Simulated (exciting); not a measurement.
ErSe: single point with PBEsol

Crystal: ErSe.

```
Er Se
1.0
     0.00000    2.83742    2.83742
     2.83742    0.00000    2.83742
     2.83742    2.83742    0.00000
Er Se
1 1
Direct
  0.00000 0.00000 0.00000
  0.50000 0.50000 0.50000
```

The cell comes from a database or a generator and needn't be the stable form of this composition.

```yaml
Program: exciting sodium
Task: single point
Functional: PBEsol
Potentials_or_basis: all-electron LAPW+lo, shipped species files, valence relativity iora*
rgkmax: 9
k_mesh: 8 × 8 × 8
Occupations: fermi-dirac, width 0.05 eV
Spin: collinear spin, ferromagnetic start
reducebf: 0.5
gmaxvr_cutoff_of_density_and_potential: 14 1/bohr
lmaxapw_and_lmaxmat: 10
lmaxvr: 8
nempty: 26
Valence_relativity: iora*
epsengy: 1e-05 Ha
epspot: 1e-05 Ha
maxscl: 90
Muffin-tin_radii: Er 2.3, Se 2.0 bohr
```

```json
{"Band gap on the k mesh": "none (metal or under the smearing width)", "Net moment": "2.24 μB per cell", "Site moments": "Er +2.31; Se -0.00 μB", "All electrons inside the program's atomic spheres": "Er 65.40; Se 31.32 (radii Er 2.3, Se 2.0 bohr)"}
```

Levels at points of the mesh, in eV from the Fermi level:
Spin up:
```csv
k point,band 16,band 17,band 18,band 19,band 20,band 21,band 22,band 23,band 24,band 25
"(0.00, 0.00, 0.00)",-1.61,-1.61,-1.21,-1.21,-1.21,1.00,1.00,1.00,1.30,2.02
"(0.50, 0.00, 0.00)",-2.03,-2.03,-1.69,-1.69,-1.60,2.74,3.89,4.07,4.07,6.77
"(0.50, 0.50, 0.00)",-1.91,-1.91,-1.68,-1.44,-1.44,-1.20,2.81,3.36,5.23,5.23
```
Spin down:
```
           k point  band 15  band 16  band 17  band 18  band 19  band 20  band 21  band 22
(0.00, 0.00, 0.00)    -0.39    -0.39     0.08     0.41     0.41     0.41     1.10     1.10
(0.50, 0.00, 0.00)    -0.50    -0.39    -0.15    -0.01    -0.01     0.21     2.84     4.04
(0.50, 0.50, 0.00)    -0.48    -0.35    -0.35    -0.04     0.13     0.13     0.24     2.89
```

It took 7.9 min on 1 thread of Arm Neoverse V2, on a shared host, peak memory 0.16 GiB.

Caveat: the magnetic or orbital state may not be the lowest; the log's total energy holds no entropy term; the free energy is that total less TS from the occupations; spin-orbit coupling is left out, which moves the levels of the heavy elements; without U or exact exchange the f levels are misplaced, which can close gaps and shift moments and volumes. The state reached can hang on the start; a lower one may exist.
